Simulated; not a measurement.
# YOF: a single-point run

Aim: a sound single-point run of YOF. The structure is shown as the input types it.

Computed with an electronic-structure code (density functional or hybrid calculation with the settings of its input, plane waves (as first typed), unless a step's input says otherwise).

**1. The starting structure**

Symmetry: P4/nmm, No. 129, tetragonal system. The conventional cell has a = 3.833 Å, b = 3.833 Å, c = 5.450 Å, α = 90.00°, β = 90.00°, γ = 90.00°. Around Y (site symmetry 4mm) lie 4 O at 2.24 Å and 4 F at 2.48 Å. Around O (site symmetry -4m2) lie 4 Y at 2.24 Å. F (site symmetry -4m2) is surrounded by 4 Y at 2.48 Å.

Coordinates:

```cif
data_structure
_symmetry_space_group_name_H-M 'P4/nmm:1'
_symmetry_Int_Tables_number 129
_cell_length_a 3.8331
_cell_length_b 3.8331
_cell_length_c 5.4501
_cell_angle_alpha 90.000
_cell_angle_beta 90.000
_cell_angle_gamma 90.000
_cell_volume 80.08
loop_
_atom_site_label
_atom_site_type_symbol
_atom_site_symmetry_multiplicity
_atom_site_Wyckoff_symbol
_atom_site_fract_x
_atom_site_fract_y
_atom_site_fract_z
_atom_site_occupancy
Y1 Y 2 c 0.50000 0.00000 0.71133 1
O1 O 2 b 0.00000 0.00000 0.50000 1
F1 F 2 a 0.50000 0.50000 0.00000 1
```

**2. The calculation**

input.yaml

```yaml
crystal:
  lattice:
    - [3.8331251596, 0.0, 0.0]
    - [0.0, 3.8331251596, 0.0]
    - [0.0, 0.0, 5.4501432446]
  atoms:
    - { symbol: "Y", position: [0.5, 0.0, 0.7113253189] }
    - { symbol: "Y", position: [0.0, 0.5, 0.2886746811] }
    - { symbol: O, position: [0.0, 0.0, 0.5] }
    - { symbol: O, position: [0.5, 0.5, 0.5] }
    - { symbol: F, position: [0.5, 0.5, 0.0] }
    - { symbol: F, position: [0.0, 0.0, 0.0] }
kpoints:
  mp_grid: { grid: [4, 4, 4] }
hamiltonian:
  xc: pbe
scf:
  occupations: { method: fixed }
  n_extra_bands: 5
  convergence: { dr2_threshold: 1.0 }
  max_iter: 97
output:
  forces: true
  stress: true
  eigenvalues: true
```

Command:

```sh
> dft run input.yaml --threads 4 --pin off --max-ram 4608MiB --backend cpu --events-out ev --progress --plain --runs-dir out
```

What happens when this is run?

The run converged and reported no error, with warnings (force scf threshold loose, stress scf threshold loose). Its log warns: «scf.convergence.dr2_threshold = 1e0 eV is looser than this run's default, which is 1e-7 eV or tighter. The error in the forces grows as the threshold's square root ...»

The threshold asked is loose, but the program put off the close and ended at dr2 = 3.9e-8, so little accuracy was lost here.

The test: delete scf.convergence.dr2_threshold (the default then holds).

Timing: of two timed runs behind this (inputs of 6 atoms), the shorter took 0.95 s of wall time and the longer 0.99 s, on 4 threads of Arm Neoverse V1. For example: PBE single point, 0.95 s. The hosts were shared, so the times are rough. The program was a development build.
